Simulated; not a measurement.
This ZrH structure is the end of a relaxation. The cell was found from a structure generator's guess, not taken from experiment.

Level of theory: DFT PBE, scalar-relativistic, plane waves, PAW. Cutoff 420 eV, Γ-centred mesh, Gaussian smearing, no spin polarisation.

```
Zr H
1.0
    -1.95462    1.95462    5.24568
     1.95462   -1.95462    5.24568
     1.95462    1.95462   -5.24568
Zr H
3 3
Direct
  0.82298 0.82298 0.00000
  0.17702 0.17702 0.00000
  0.50000 0.50000 0.00000
  0.00000 0.00000 0.00000
  0.50000 0.00000 0.50000
  0.00000 0.50000 0.50000
```

The zero of energy is the elements' standard structures at the same level (H₂ as a molecule); no fitted shifts are applied.

Task: What space group does it have?

Result: I4/mmm (No. 139). Conventional cell: a = 3.909 Å, c = 10.491 Å. Around Zr on a site of symmetry 4mm lie 1 H at 1.86 Å, 4 H at 2.70 Å and 8 Zr at 3.16–3.33 Å; Zr on a site of symmetry 4/mmm has 4 H at 1.95 Å; H on a site of symmetry 4/mmm has 2 Zr at 1.86 Å and 4 H at 1.95 Å; around H on a site of symmetry mmm lie 2 H at 1.95 Å and 2 Zr at 1.95 Å.

Task: What is its formation energy per atom?

Result: +0.08 eV/atom. A positive value: parting into the elements would lower its energy.

Task: Is it a metal?

Result: Yes, bands cross the Fermi level on the 14×14×14 mesh.

The last run used a 14×14×14 mesh for its 6-atom cell and Gaussian smearing of 0.10 eV. With hydrogen, zero-point motion can shift formation energies by some tens of meV/atom. Symmetry constrained the relaxation, so the result can be a saddle point. Another cell of ZrH relaxed alike, in P4_2/mmc (a cell as deposited in COD), lies 0.51 eV/atom lower, so this cell isn't the stable form at this level.

Wall-clock times, where recorded: PBE single point (2 runs, 6 atoms), 4.1 to 16 s each; PBE cell relaxation (3 runs, 4 to 6 atoms), 49 s to 2.4 min each. They ran on one thread of Arm Neoverse V1. Launch command: `dft run input.yaml --threads 1 --pin off --max-ram 2560MiB --backend cpu --events-out ev --progress --plain --runs-dir out`. Each time covers all that its run computed. The hosts were shared, and the program was a development build.
